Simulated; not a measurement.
**ZrSiTe (single layer cut from the bulk crystal) (one layer): bands on a dense mesh**

Aim: solve ZrSiTe (single layer cut from the bulk crystal) (one layer) self-consistently, get levels and band slopes on a dense mesh, and map the Fermi surface or, if there is a gap, the valleys at its edges.

Program: an electronic-structure code. Level of theory: DFT PBE, spin-orbit coupling, plane waves, PAW; levels and slopes on a dense k mesh at the converged density. These are calculated values, not measurements.

**1. The system as given**

Symmetry: P4/nmm, No. 129, tetragonal system. The conventional cell has a = 3.697 Å, b = 3.697 Å, c = 19.848 Å, α = 90.00°, β = 90.00°, γ = 90.00°. Zr (site symmetry 4mm) has 4 Si at 2.82 Å and 4 Te at 2.92 Å as nearest neighbours. Si (site symmetry -4m2) has 4 Si at 2.61 Å and 4 Zr at 2.82 Å as nearest neighbours. Around Te (site symmetry 4mm) lie 4 Zr at 2.92 Å.

As a file:

```
Zr Si Te
1.0
     3.69740    0.00000    0.00000
     0.00000    3.69740    0.00000
     0.00000    0.00000   19.84766
Zr Si Te
2 2 2
Cartesian
  1.8487 0.0000 12.0517
  0.0000 1.8487 7.7959
  0.0000 0.0000 9.9238
  1.8487 1.8487 9.9238
  1.8487 0.0000 6.5000
  0.0000 1.8487 13.3477
```

The structure comes from the Crystallography Open Database and is not relaxed.

**2. Self-consistency and the dense mesh**

Input file input.yaml:

```yaml
crystal:
  lattice:
    - [3.6974, 0.0, 0.0]
    - [0.0, 3.6974, 0.0]
    - [0.0, 0.0, 19.8476616]
  atoms:
    - { symbol: Zr, position: [0.5, 0.0, 0.60721114] }
    - { symbol: Zr, position: [0.0, 0.5, 0.39278886] }
    - { symbol: Si, position: [0.0, 0.0, 0.5] }
    - { symbol: Si, position: [0.5, 0.5, 0.5] }
    - { symbol: Te, position: [0.5, 0.0, 0.3274945] }
    - { symbol: Te, position: [0.0, 0.5, 0.6725055] }
basis:
  ecutwfc: 420
kpoints:
  mp_grid: { grid: [18, 18, 1] }
hamiltonian:
  xc: pbe
scf:
  occupations: { method: gaussian, width: 0.05 }
output:
  forces: true
  eigenvalues: true
  eigenstates:
    nscf_kmesh: { grid: [38, 38, 1] }
    top_band: c12
    de_dk: true
    localisation: true
checkpoint:
  write: ck
  compress: false
  write_wavefunctions: false
  write_every: 100000
magnetization:
  noncollinear: true
  spin_orbit: true
```

Command:

```sh
dft run input.yaml --threads 2 --pin off --max-ram 5120MiB --backend cpu --events-out ev --progress --plain --runs-dir out
```

Output:

```text
Warning: RAYON_NUM_THREADS=2 ignored (pool sized by the plan → 2); use --threads N
Engine: dft, aarch64-unknown-linux-gnu
Pseudopotentials: kind: paw_fr
Pseudopotential: Zr, paw_fr, valence charge 12, recommended cutoff 420 eV (normal), Zr.paw#standard-fr
Pseudopotential: Si, paw_fr, valence charge 4, recommended cutoff 420 eV (normal), Si.paw#standard-fr
Pseudopotential: Te, paw_fr, valence charge 16, recommended cutoff 420 eV (normal), Te.paw#standard-fr
Functional definition: PBE
  parameter kappa = 0.804
  parameter beta = 0.06672455060314922
  exchange = pbe_x(kappa = kappa, mu = beta*pi^2/3)
  correlation = pbe_c(beta = beta)
non-collinear run that drives no moment, with spin-orbit: no starting moment large enough to seed its density (crystal.atoms[].spin), no starting occupations that ask for one, no magnetisation constraint and no magnetic field, so the semilocal B_xc is pinned to zero
Crystal: 6 atoms, lattice volume = 271.333 Å³
Basis set: ecut = 420 eV, 5275 PW (Γ), exchange–correlation on 50×50×270 points (8 copies of the dense FFT grid, shifted against one another)
Bands: 78, of which v1, the nominal top of the filled ones, is band 64 counted from 1 (63 counted from 0)
Symmetry: 16 space group operations + 16 with time reversal
Magnetic group: BNS 129.412 (UNI 1072), of the structure as read, at distance tolerance 6.5e-5 Å
k-points: 55 of 324
Projection manifold: j_resolved (fully-relativistic pseudo-atomic orbitals)
Non-local potential: Zr, projectors of the file, l = 0: 3, l = 1: 4, l = 2: 4, l = 3: 4
Non-local potential: Si, projectors of the file, l = 0: 2, l = 1: 4, l = 2: 4
Non-local potential: Te, projectors of the file, l = 0: 2, l = 1: 4, l = 2: 4, l = 3: 4
PAW form: soft (Blöchl's): semilocal exchange-correlation on the pseudo side does not see the compensation charge
PAW one-centre angular grid: Zr, 590 points (default); XC on 64 Gauss nodes
PAW one-centre angular grid: Si, 110 points (default); XC on 64 Gauss nodes
PAW one-centre angular grid: Te, 590 points (default); XC on 64 Gauss nodes
Initial density: superposition of atomic densities (neutral atoms: chi_scale 0, normalization atom)
Initial wavefunctions: pseudopotential atomic-orbital guess
Functional: x = pbe(κ = 0.804, μ = 0.2195149727645171), c = pbe(β = 0.06672455060314922)
SCF iter   1: F=—  HF=-23612.264571 eV  |F-HF|=—  |Δ(HF+E_count)|=         —  Δρ=2.09e-2  dr2=8.10e0  dr2_m=0.00e0 (ungated)  ethr=3.10e-3  |M|=0.00e0 ∫|m|=0.00e0 μB  |m|>n=0.0e0 m-floor=0.0e0 τ_xc=0.0e0  β_m=1.00  ⟨swp⟩=7.9  Hψ=11706  notcnv=0  defer=20
preconditioner: auto → LDOS  [metal: Δε(μ)=0.027 eV  Ē_g=6.752 eV  σ=0.050 eV  W_gap=0.29  n_scr=48 (ndim 8)  ℏωp=11.9 eV  f_vac=0.467  D(μ)=2.07/eV (n_scr^D=6)  β→1.0]
spin=Noncollinear: LDOS preconditioning applied to the charge; magnetization (m_x, m_y, m_z) channels mix plain (no charge-response kernel on spin).
SCF iter   2: F=—  HF=-23611.354146 eV  |F-HF|=—  |Δ(HF+E_count)|=   9.10e-1  Δρ=1.07e-2  dr2=9.93e-1  dr2_m=0.00e0 (ungated)  ethr=3.10e-3  |M|=0.00e0 ∫|m|=0.00e0 μB  |m|>n=0.0e0 m-floor=0.0e0 τ_xc=0.0e0  β_m=0.89  ⟨swp⟩=4.7  Hψ=5690  notcnv=0  defer=470
SCF iter   3: F=—  HF=-23611.211709 eV  |F-HF|=—  |Δ(HF+E_count)|=   1.42e-1  Δρ=5.54e-3  dr2=2.34e-1  dr2_m=0.00e0 (ungated)  ethr=1.55e-3  |M|=0.00e0 ∫|m|=0.00e0 μB  |m|>n=0.0e0 m-floor=0.0e0 τ_xc=0.0e0  β_m=0.73  ⟨swp⟩=3.0  Hψ=4398  notcnv=0  defer=448
SCF iter   4: F=—  HF=-23611.155986 eV  |F-HF|=—  |Δ(HF+E_count)|=   5.57e-2  Δρ=1.05e-3  dr2=1.29e-2  dr2_m=0.00e0 (ungated)  ethr=3.65e-4  |M|=0.00e0 ∫|m|=0.00e0 μB  |m|>n=0.0e0 m-floor=0.0e0 τ_xc=0.0e0  β_m=0.69  ⟨swp⟩=2.2  Hψ=3634  notcnv=0  defer=448
SCF iter   5: F=—  HF=-23611.153563 eV  |F-HF|=—  |Δ(HF+E_count)|=   2.42e-3  Δρ=2.27e-4  dr2=4.65e-4  dr2_m=0.00e0 (ungated)  ethr=2.02e-5  |M|=0.00e0 ∫|m|=0.00e0 μB  |m|>n=0.0e0 m-floor=0.0e0 τ_xc=0.0e0  β_m=0.69  ⟨swp⟩=2.0  Hψ=3025  notcnv=0  defer=448
SCF iter   6: F=—  HF=-23611.153585 eV  |F-HF|=—  |Δ(HF+E_count)|=   2.24e-5  Δρ=6.84e-5  dr2=1.93e-5  dr2_m=0.00e0 (ungated)  ethr=7.27e-7  |M|=0.00e0 ∫|m|=0.00e0 μB  |m|>n=0.0e0 m-floor=0.0e0 τ_xc=0.0e0  β_m=0.67  ⟨swp⟩=3.1  Hψ=4275  notcnv=0  defer=448
SCF iter   7: F=—  HF=-23611.153592 eV  |F-HF|=—  |Δ(HF+E_count)|=   6.04e-6  Δρ=2.46e-5  dr2=3.38e-6  dr2_m=0.00e0 (ungated)  ethr=3.02e-8  |M|=0.00e0 ∫|m|=0.00e0 μB  |m|>n=0.0e0 m-floor=0.0e0 τ_xc=0.0e0  β_m=0.61  ⟨swp⟩=2.3  Hψ=3165  notcnv=0  defer=448
SCF iter   8: F=—  HF=-23611.153419 eV  |F-HF|=—  |Δ(HF+E_count)|=   1.73e-4  Δρ=7.90e-6  dr2=2.94e-7  dr2_m=0.00e0 (ungated)  ethr=5.29e-9  |M|=0.00e0 ∫|m|=0.00e0 μB  |m|>n=0.0e0 m-floor=0.0e0 τ_xc=0.0e0  β_m=0.65  ⟨swp⟩=2.0  Hψ=2907  notcnv=0  defer=448
SCF iter   9: F=—  HF=-23611.153419 eV  |F-HF|=—  |Δ(HF+E_count)|=   1.78e-7  Δρ=1.87e-6  dr2=1.18e-8  dr2_m=0.00e0 (ungated)  ethr=4.59e-10  |M|=0.00e0 ∫|m|=0.00e0 μB  |m|>n=0.0e0 m-floor=0.0e0 τ_xc=0.0e0  β_m=0.69  ⟨swp⟩=2.8  Hψ=2923  notcnv=0  defer=448
SCF iter  10: F=—  HF=-23611.153419 eV  |F-HF|=—  |Δ(HF+E_count)|=   2.73e-8  Δρ=5.04e-7  dr2=6.06e-10  dr2_m=0.00e0 (ungated)  ethr=1.84e-11  |M|=0.00e0 ∫|m|=0.00e0 μB  |m|>n=0.0e0 m-floor=0.0e0 τ_xc=0.0e0  β_m=0.74  ⟨swp⟩=3.2  Hψ=4236  notcnv=0  defer=448
SCF iter  11: F=—  HF=-23611.153419 eV  |F-HF|=—  |Δ(HF+E_count)|=   2.43e-9  Δρ=9.75e-8  dr2=2.57e-11  dr2_m=0.00e0 (ungated)  ethr=1.00e-12  |M|=0.00e0 ∫|m|=0.00e0 μB  |m|>n=0.0e0 m-floor=0.0e0 τ_xc=0.0e0  β_m=0.78  ⟨swp⟩=3.1  Hψ=4012  notcnv=0  defer=448
SCF iter  12: F=-23611.153419 eV  HF=-23611.153419 eV  |F-HF|=1.46e-11  |Δ(HF+E_count)|=  6.18e-11  Δρ=1.89e-8  dr2=3.12e-12  dr2_m=0.00e0 (ungated)  ethr=1.00e-12  |M|=0.00e0 ∫|m|=0.00e0 μB  |m|>n=0.0e0 m-floor=0.0e0 τ_xc=0.0e0  ⟨swp⟩=17.7  Hψ=13633  notcnv=0
SCF 1 converged in 12 iterations: F = -23611.153419 eV  dr2 = 3.12e-12
NSCF: frozen V_eff on 210 k-points
SCF converged after 12 iterations
Magnetization: |M| = 0.0000 μB,  M = (+0.0000, +0.0000, +0.0000) μB
Absolute magnetization: 0.0000 μB (∫|m|)
  site 0: m = (+0.0000, +0.0000, +0.0000) μB, |m| = 0.0000 μB  (R = 1.16 Å)
  site 1: m = (+0.0000, +0.0000, +0.0000) μB, |m| = 0.0000 μB  (R = 1.16 Å)
  site 2: m = (+0.0000, +0.0000, +0.0000) μB, |m| = 0.0000 μB  (R = 1.08 Å)
  site 3: m = (+0.0000, +0.0000, +0.0000) μB, |m| = 0.0000 μB  (R = 1.08 Å)
  site 4: m = (+0.0000, +0.0000, +0.0000) μB, |m| = 0.0000 μB  (R = 1.20 Å)
  site 5: m = (+0.0000, +0.0000, +0.0000) μB, |m| = 0.0000 μB  (R = 1.20 Å)
Free energy (F): -23611.153419 eV
Harris-Foulkes:  -23611.153419 eV  (|F-HF|=1.46e-11)
Internal energy: -23611.152365 eV  (E = F + TS)
E sigma→0 (E₀):  -23611.152892 eV
Entropy (-TS):   -0.001054 eV (-0.176 meV/atom)
Fermi energy:    3.399649 eV
--- Per-component energies (eV) ---
  E_band       = -1157.917814
  E_kinetic    = 1112.195180
  E_local      = -27860.755661  (includes V_loc(G=0)·N_el)
  E_nonlocal   = -408.685144
  E_hartree    = 13807.438784
  E_xc         = -685.763483
  E_vxc        = -688.307594  (∫ρ·V_xc dr)
  E_paw        = -16266.413110  (= ΣΔE_a)
  E_vpaw       = -927.241721  (= ΣTr[D̂ρ^β])
  E_aug_tail   = -0.000335  (compensation charges beyond the density's cutoff)
  E_ewald      = 6690.831404
  E_smearing   = -0.001054  (= −TS)
  E_closure    = -0.000000  (closes the sum)
  Σ components = -23611.153419   (vs F -23611.153419, Δ=0.00e0)
--- Forces (eV/Å), atoms counted from 1 ---
  atom   1  Zr     0.00000000     0.00000000    -0.35879831
  atom   2  Zr     0.00000000     0.00000000     0.35879831
  atom   3  Si     0.00000000     0.00000000     0.00000000
  atom   4  Si     0.00000000     0.00000000    -0.00000000
  atom   5  Te     0.00000000     0.00000000    -0.45087936
  atom   6  Te     0.00000000     0.00000000     0.45087936
  max |Σ_I F_I| component: 5.55e-17 eV/Å
--- Band table (eV; the first three rows and the last of 55) ---
  k-point 0: bands = ["-45.5766", "-45.5766", "-45.5763", "-45.5763", "-33.9328", "-33.9328", "-33.9328", "-33.9328", "-33.9040", "-33.9040", "-33.9039", "-33.9039", "-32.4775", "-32.4775", "-32.4775", "-32.4775", "-32.4508", "-32.4508", "-32.4508", "-32.4508", "-32.4392", "-32.4392", "-32.4392", "-32.4392", "-24.8222", "-24.8222", "-24.8172", "-24.8172", "-23.1197", "-23.1197", "-23.1083", "-23.1083", "-23.0133", "-23.0133", "-23.0119", "-23.0119", "-8.6235", "-8.6235", "-8.4124", "-8.4124", "-7.1190", "-7.1190", "-1.3271", "-1.3271", "-0.1732", "-0.1732", "0.4710", "0.4710", "0.9688", "0.9688", "0.9936", "0.9936", "1.5529", "1.5529", "1.6743", "1.6743", "2.0313", "2.0313", "2.2792", "2.2792", "2.4285", "2.4285", "2.7960", "2.7960", "4.5197", "4.5197", "4.5759", "4.5759", "5.2913", "5.2913", "5.4014", "5.4014", "5.4234", "5.4234", "5.4853", "5.4853", "5.6605", "5.6605"]
  k-point 1: bands = ["-45.5763", "-45.5763", "-45.5761", "-45.5761", "-33.9329", "-33.9329", "-33.9326", "-33.9326", "-33.9039", "-33.9039", "-33.9039", "-33.9039", "-32.4775", "-32.4775", "-32.4775", "-32.4775", "-32.4509", "-32.4509", "-32.4506", "-32.4506", "-32.4391", "-32.4391", "-32.4391", "-32.4391", "-24.8232", "-24.8232", "-24.8181", "-24.8181", "-23.1202", "-23.1202", "-23.1087", "-23.1087", "-23.0156", "-23.0156", "-23.0143", "-23.0143", "-8.5946", "-8.5946", "-8.3887", "-8.3887", "-7.0970", "-7.0970", "-1.3067", "-1.3067", "-0.1417", "-0.1417", "0.1413", "0.1413", "1.0062", "1.0062", "1.1208", "1.1208", "1.4508", "1.4508", "1.6248", "1.6248", "2.0275", "2.0275", "2.3005", "2.3005", "2.4034", "2.4034", "2.7674", "2.7674", "4.5913", "4.5913", "4.7284", "4.7284", "5.0567", "5.0567", "5.2375", "5.2375", "5.4350", "5.4350", "5.6396", "5.6396", "5.8023", "5.8023"]
  k-point 2: bands = ["-45.5756", "-45.5756", "-45.5753", "-45.5753", "-33.9328", "-33.9328", "-33.9324", "-33.9324", "-33.9039", "-33.9039", "-33.9038", "-33.9038", "-32.4773", "-32.4773", "-32.4773", "-32.4773", "-32.4510", "-32.4510", "-32.4504", "-32.4504", "-32.4389", "-32.4389", "-32.4389", "-32.4389", "-24.8262", "-24.8262", "-24.8208", "-24.8208", "-23.1218", "-23.1218", "-23.1104", "-23.1104", "-23.0221", "-23.0221", "-23.0207", "-23.0207", "-8.5095", "-8.5095", "-8.3189", "-8.3189", "-7.0308", "-7.0308", "-1.2556", "-1.2556", "-0.4616", "-0.4616", "-0.0493", "-0.0493", "1.0474", "1.0474", "1.1141", "1.1141", "1.2174", "1.2174", "1.5538", "1.5538", "2.0471", "2.0471", "2.3159", "2.3159", "2.3622", "2.3622", "2.7300", "2.7300", "4.7473", "4.7473", "4.7868", "4.7868", "4.8852", "4.8852", "5.1441", "5.1441", "5.5280", "5.5280", "5.7278", "5.7278", "6.0411", "6.0411"]
  k-point 54: bands = ["-45.5602", "-45.5602", "-45.5602", "-45.5602", "-33.9289", "-33.9289", "-33.9289", "-33.9289", "-33.9033", "-33.9033", "-33.9033", "-33.9033", "-32.4736", "-32.4736", "-32.4736", "-32.4736", "-32.4500", "-32.4500", "-32.4500", "-32.4500", "-32.4360", "-32.4360", "-32.4360", "-32.4360", "-24.8773", "-24.8773", "-24.8773", "-24.8773", "-23.1523", "-23.1523", "-23.1523", "-23.1523", "-23.1290", "-23.1290", "-23.1290", "-23.1290", "-7.0225", "-7.0225", "-7.0225", "-7.0225", "-3.4337", "-3.4337", "-3.4337", "-3.4337", "-1.7508", "-1.7508", "-1.7508", "-1.7508", "-0.8772", "-0.8772", "-0.8772", "-0.8772", "-0.5246", "-0.5246", "-0.5246", "-0.5246", "1.2702", "1.2702", "1.2702", "1.2702", "1.8361", "1.8361", "1.8361", "1.8361", "4.9194", "4.9194", "4.9194", "4.9194", "6.6764", "6.6764", "6.6764", "6.6764", "7.3101", "7.3101", "7.3101", "7.3101", "7.3620", "7.3620"]
```

It took 20 min on 2 threads of Arm Neoverse V1, shared host; peak memory 3.8 GiB.

**3. What the table of eigenstates holds**

Levels at named points, in eV from the Fermi level, on the 38×38×1 mesh:

```csv
band,Γ,M,X,lowest,highest
61,-0.94,-1.53,-0.46,-1.57,-0.46
62,-0.94,-1.53,-0.46,-1.57,-0.46
63,-0.57,-1.53,-0.46,-1.54,0.38
64,-0.57,-1.53,-0.46,-1.54,0.38
65,1.15,1.55,-0.23,-0.34,1.56
66,1.15,1.55,-0.23,-0.34,1.56
67,1.21,1.55,-0.23,-0.23,1.74
68,1.21,1.55,-0.23,-0.23,1.74
```

**4. The Fermi surface**

Band 63: four hole closed contours on the M–Γ line (each 2.2 % of the zone); mean Fermi speed 7.5 × 10⁵ m/s.
Band 64: four hole closed contours on the M–Γ line (each 2.2 % of the zone).
Band 65: two electron closed contours centred at X (each 4.0 % of the zone); weight Zr (54 %), Si (25 %) and Te (21 %).
Band 66: two electron closed contours centred at X (each 4.0 % of the zone); mean Fermi speed 5.5 × 10⁵ m/s; weight Zr (54 %), Si (25 %) and Te (21 %).
Band 67: two electron pockets centred at X (each 0.39 % of the zone); mean Fermi speed 6.1 × 10⁵ m/s.
Band 68: two electron pockets centred at X (each 0.39 % of the zone); mean Fermi speed 6.1 × 10⁵ m/s; weight Zr (48 %), Si (40 %) and Te (12 %).

In a rigid-band picture, lowering the level by 0.25 eV removes 0.38 electrons a cell and raising it adds 0.40; the density of states goes from 1.6 through 1.5 to 1.6 states/eV.

**5. What came out**

| quantity | value |
| --- | --- |
| bands with resolved sheets at the Fermi level | 6 |
| density of states at the Fermi level | 1.5 states/eV per cell |

What this shows: Six bands cross the Fermi level with sheets large enough to resolve. Band 65 adds most to the density of states (0.35 states/eV), with a mean Fermi speed of 5.5 × 10⁵ m/s. Necks and pockets thinner than about two mesh steps aren't resolved.
